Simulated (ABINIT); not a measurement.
# TaSe2 in ABINIT: work function with PBE

Aim: the work function of TaSe2 with PBE.

Program: ABINIT 10.8.3 (patched build). These are calculated values, not measurements. Logs are shortened: lines on timing, memory, paths and dates and some standing lists are left out, and cuts for length are marked. The log counts tension as positive stress, the text compression.

## Step 1: The structure

The cell holds a slab with vacuum, 6 atoms: a = 3.437 Å, b = 3.437 Å, c = 24.605 Å, α = 90.00°, β = 90.00°, γ = 120.00°.

## Step 2: Work function, PBE

run.abi reads:

```
pp_dirpath "./"
pseudos "Se.GGA_PBE-JTH.xml, Ta.GGA_PBE-JTH.xml"

acell 3*1.0
rprim
     6.4949892527     0.0000000000     0.0000000000
    -3.2474946264     5.6248256901     0.0000000000
     0.0000000000     0.0000000000    46.4967018478
ntypat 2
znucl 34 73
natom 6
typat 1 2 1 1 2 1
xcart
     0.0000000000     0.0000000000    14.1729459347
     3.2474946263     1.8749418967    17.1980809311
     0.0000000000     3.7498837934    20.2232159275
     3.2474946263     1.8749418967    26.2734859203
     0.0000000000     3.7498837934    29.2986209167
     0.0000000000     0.0000000000    32.3237559131
chkprim 0
chksymtnons 0
tolsym 1.0e-6

ecut 19.0
pawecutdg 38.0
pawxcdev 0

kptopt 1
ngkpt 9 9 1
nshiftk 1
shiftk 0.0 0.0 0.0

ixc 11

nband 30
occopt 3
tsmear 0.05 eV

nstep 120
tolvrs 1.0e-9

iomode 3
prtwf 0
prteig 0
prtebands 0
prtvol 2
prtden 1
prtvha 1
prtvclmb 1
prtpot 1
```

Potentials or basis: JTH PAW PBE v2.0.

Command:

```
> mpirun --bind-to none -np 4 abinit run.abi > log 2>&1
```

run.abo:

```text
.Version 10.8.3 of ABINIT
 Symmetries : space group P-3 m 1 (#164); Bravais hP (primitive hexag.)
================================================================================
 Values of the parameters that define the memory need of the present run
     intxc =       0    ionmov =       0      iscf =      17    lmnmax =      18
     lnmax =       6     mgfft =     192  mpssoang =       3    mqgrid =   12903
     natom =       6  nloc_mem =       2    nspden =       1   nspinor =       1
    nsppol =       1      nsym =      12    n1xccc =       1    ntypat =       2
    occopt =       3   xclevel =       2
       mpw =        6761          nfft =      139968          nkpt =          12
Pmy_natom=         2
 PAW method is used; the additional fine FFT grid is defined by:
   mgfftf=       270    nfftf =    432000
================================================================================
================================================================================

--------------------------------------------------------------------------------
------------- Echo of variables that govern the present computation ------------
--------------------------------------------------------------------------------
 -outvars: echo values of preprocessed input variables --------
            acell      1.0000000000E+00  1.0000000000E+00  1.0000000000E+00 Bohr
              amu      7.89600000E+01  1.80947900E+02
          chkprim           0
      chksymtnons           0
             ecut      1.90000000E+01 Hartree
              ixc          11
         kptrlatt        9    0    0      0    9    0      0    0    1
          kptrlen      5.84549033E+01
            natom           6
            nband          30
            ngfft          27      27     192
          ngfftdg          40      40     270
             nkpt          12
            nstep         120
             nsym          12
           ntypat           2
           occopt           3
        pawecutdg      3.80000000E+01 Hartree
         pawxcdev           0
        prtebands           0
           prteig           0
           prtpot           1
         prtvclmb           1
           prtvha           1
           prtvol           2
            prtwf           0
            rprim      6.4949892527E+00  0.0000000000E+00  0.0000000000E+00
                      -3.2474946264E+00  5.6248256901E+00  0.0000000000E+00
                       0.0000000000E+00  0.0000000000E+00  4.6496701848E+01
          spgroup         164
           tolsym      1.00000000E-06
           tolvrs      1.00000000E-09
           tsmear      1.83746611E-03 Hartree
            typat      1  2  1  1  2  1
           useylm           1
           xangst     -6.3597281058E-17  1.1015372201E-16  7.4999999949E+00
                       1.7185001476E+00  9.9217652283E-01  9.1008324938E+00
                      -1.7639227074E-11  1.9843530457E+00  1.0701664993E+01
                       1.7185001476E+00  9.9217652283E-01  1.3903329991E+01
                      -1.7639227074E-11  1.9843530457E+00  1.5504162489E+01
                      -6.3597281058E-17  1.1015372201E-16  1.7104994988E+01
[... 402 lines left out ...]
   0.00000    0.00000    0.00000    0.00000    0.00000    0.00000
 Total charge density [el/Bohr^3]
)     Maximum=    1.0884E+00  at reduced coord.    0.3500    0.6750    0.6296
)Next maximum=    1.0884E+00  at reduced coord.    0.3250    0.6750    0.6296
)     Minimum=   -1.5841E-02  at reduced coord.    0.0000    0.0000    0.3037
)Next minimum=   -1.5841E-02  at reduced coord.    0.0000    0.0000    0.6963
   Integrated=    5.0000E+01

--- !EnergyTerms
iteration_state     : {dtset: 1, }
comment             : Components of total free energy in Hartree
kinetic             :  2.57714626787414E+01
hartree             :  4.81380825709413E+02
xc                  : -4.17059906001058E+01
Ewald energy        :  3.46246899246674E+02
psp_core            :  8.20042739013863E+00
local_psp           : -9.57512847391298E+02
PAW spherical_terms : -1.88004951626098E+01
internal            : -1.56419718129047E+02
'-kT*entropy'       : -1.30423022139698E-03
total_energy        : -1.56421022359269E+02
total_energy_eV     : -4.25643285640929E+03
...

--- !EnergyTermsDC
iteration_state     : {dtset: 1, }
comment             : '"Double-counting" decomposition of free energy'
band_energy         : -3.56661423054740E+01
Ewald energy        :  3.46246899246674E+02
psp_core            :  8.20042739013863E+00
xc_dc               : -5.00569435640261E+02
PAW spherical_terms :  2.53685286853816E+01
internal            : -1.56419722623541E+02
'-kT*entropy'       : -1.30423022139698E-03
total_energy_dc     : -1.56421026853762E+02
total_energy_dc_eV  : -4.25643297871069E+03
...

--- !EnergyTermsWithPAWCore
iteration_state     : {dtset: 1, }
comment             : 'Components of total free energy, including PAW core contributions'
Total energy        : -4.09303666713447E+04
Total energy DC     : -4.09303666758392E+04
Total energy (eV)   : -1.11377201668359E+06
Total energy DC (eV): -1.11377201680589E+06
...

 Cartesian components of stress tensor (hartree/bohr^3)
  sigma(1 1)= -1.32626371E-04  sigma(3 2)=  0.00000000E+00
  sigma(2 2)= -1.32626371E-04  sigma(3 1)=  0.00000000E+00
  sigma(3 3)= -1.78093307E-04  sigma(2 1)=  4.17332892E-14

-Cartesian components of stress tensor (GPa)         [Pressure=  4.3479E+00 GPa]
- sigma(1 1)= -3.90200255E+00  sigma(3 2)=  0.00000000E+00
- sigma(2 2)= -3.90200254E+00  sigma(3 1)=  0.00000000E+00
- sigma(3 3)= -5.23968599E+00  sigma(2 1)=  1.22783576E-09

== END DATASET(S) ==============================================================
================================================================================

 -outvars: echo values of variables after computation  --------
            acell      1.0000000000E+00  1.0000000000E+00  1.0000000000E+00 Bohr
           etotal     -1.5642102685E+02
            fcart     -2.7638179920E-29  2.0644253110E-28 -2.4099080000E-02
                      -2.7638179920E-29  1.4959603703E-29  4.5628999642E-04
                       5.5276359840E-29 -2.2439405555E-28  2.1723204772E-02
                       5.5276359840E-29  1.5857179925E-28 -2.1723204772E-02
                      -2.7638179920E-29  2.0943445184E-29 -4.5628999642E-04
                      -2.7638179920E-29 -1.7652332370E-28  2.4099080000E-02
            rprim      6.4949892527E+00  0.0000000000E+00  0.0000000000E+00
                      -3.2474946264E+00  5.6248256901E+00  0.0000000000E+00
                       0.0000000000E+00  0.0000000000E+00  4.6496701848E+01
           strten     -1.3262637085E-04 -1.3262637077E-04 -1.7809330683E-04
                       0.0000000000E+00  0.0000000000E+00  4.1733289244E-14
           xangst     -6.3597281058E-17  1.1015372201E-16  7.4999999949E+00
                       1.7185001476E+00  9.9217652283E-01  9.1008324938E+00
                      -1.7639227074E-11  1.9843530457E+00  1.0701664993E+01
                       1.7185001476E+00  9.9217652283E-01  1.3903329991E+01
                      -1.7639227074E-11  1.9843530457E+00  1.5504162489E+01
                      -6.3597281058E-17  1.1015372201E-16  1.7104994988E+01
             xred      0.0000000000E+00  3.7007434154E-17  3.0481615623E-01
                       6.6666666667E-01  3.3333333333E-01  3.6987743749E-01
                       3.3333333333E-01  6.6666666667E-01  4.3493871874E-01
                       6.6666666667E-01  3.3333333333E-01  5.6506128126E-01
                       3.3333333333E-01  6.6666666667E-01  6.3012256251E-01
                       0.0000000000E+00  3.7007434154E-17  6.9518384377E-01
 Calculation completed.
```

Wall time 83 s (4 MPI ranks of Arm Neoverse V2, shared host); peak memory 0.88 GiB.

What came out:

```yaml
Free_energy: -4256.4330 eV
Largest_force: 1.239 eV/Å
Band_gap_on_the_k_mesh: none (metal or under the smearing width)
Valence_electrons_inside_the_program's_atomic_spheres: Se 4.06; Ta 10.57
Work_function: 4.69 eV
```

Forces in eV/Å, atoms in the order of the input:
```
Se   0.000  0.000 -1.239
Ta   0.000  0.000  0.023
Se   0.000  0.000  1.117
Se   0.000  0.000 -1.117
Ta   0.000  0.000 -0.023
Se   0.000  0.000  1.239
```

Levels at points of the mesh, in eV from the Fermi level:
| k point | band 20 | band 21 | band 22 | band 23 | band 24 | band 25 | band 26 | band 27 | band 28 | band 29 |
| --- | --- | --- | --- | --- | --- | --- | --- | --- | --- | --- |
| (0.00, 0.00, 0.00) | -1.89 | -0.08 | -0.08 | -0.01 | -0.01 | 0.12 | 0.17 | 0.17 | 0.18 | 0.18 |

Caveat: the cell's inner coordinates are idealised or old, which leaves forces on the atoms. The run has no spin-orbit coupling, so splittings on Ta are missing.
